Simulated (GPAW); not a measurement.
## Ta: relaxation of cell and atoms with RPBE

Ta:

```
Ta
1.0
    -1.65128    1.65128    1.65128
     1.65128   -1.65128    1.65128
     1.65128    1.65128   -1.65128
Ta
1
Direct
  0.00000 0.00000 0.00000
```

```yaml
Program: GPAW 26.7.0
Task: relaxation of cell and atoms
Functional: RPBE
Potentials_or_basis: the program's PAW data sets (release 1.2.1) made for this functional
Cutoff: 600 eV
Basis: pw
k_mesh: 11 × 11 × 11
Occupations: fermi-dirac, width 0.05 eV
Spin: no spin polarisation
Maxiter: 150
Optimizer: BFGS
Fmax: 0.05 eV/Å
Max_steps: 40
Convergence: density=1e-05 forces=0.0001
```

```
Relaxed volume                         : 18.59 Å³/atom
Relaxed cell                           : a = 2.891 Å, b = 2.891 Å, c = 2.891 Å, α = 109.47°, β = 109.47°, γ = 109.47°
Space group after relaxing (to 0.05 Å) : Im-3m (No. 229)
Energy gained by relaxing              : 11.5 meV/atom
Ionic steps                            : 2
Pressure after relaxing                : 0.3 GPa
Band gap on the k mesh                 : none (metal or under the smearing width)
```

Step by step:
```
step  energy change (eV)  largest force (eV/Å)  pressure (GPa)  volume (Å³)
   1              0.0000                0.0000            6.61        18.01
   2             -0.0115                0.0000            0.30        18.59
```

Final structure:
```yaml
crystal:
  lattice:
    - [-1.66891, 1.66891, 1.66891]
    - [1.66891, -1.66891, 1.66891]
    - [1.66891, 1.66891, -1.66891]
  atoms:
    - { symbol: Ta, position: [0.00000, 0.00000, 0.00000] }
```

Levels at points of the mesh, in eV from the Fermi level:
| k point | band 3 | band 4 | band 5 | band 6 | band 7 | band 8 | band 9 | band 10 |
| --- | --- | --- | --- | --- | --- | --- | --- | --- |
| (0.00, 0.00, 0.00) | -33.25 | -33.25 | -7.73 | 0.77 | 0.77 | 0.77 | 3.90 | 3.90 |

It took 37 s on 1 thread of Arm Neoverse N1, on a shared host, peak memory 0.15 GiB.

Caveat: the real-space grid changes only in steps as the cell moves. RPBE and its kin give volumes clearly too large for solids.
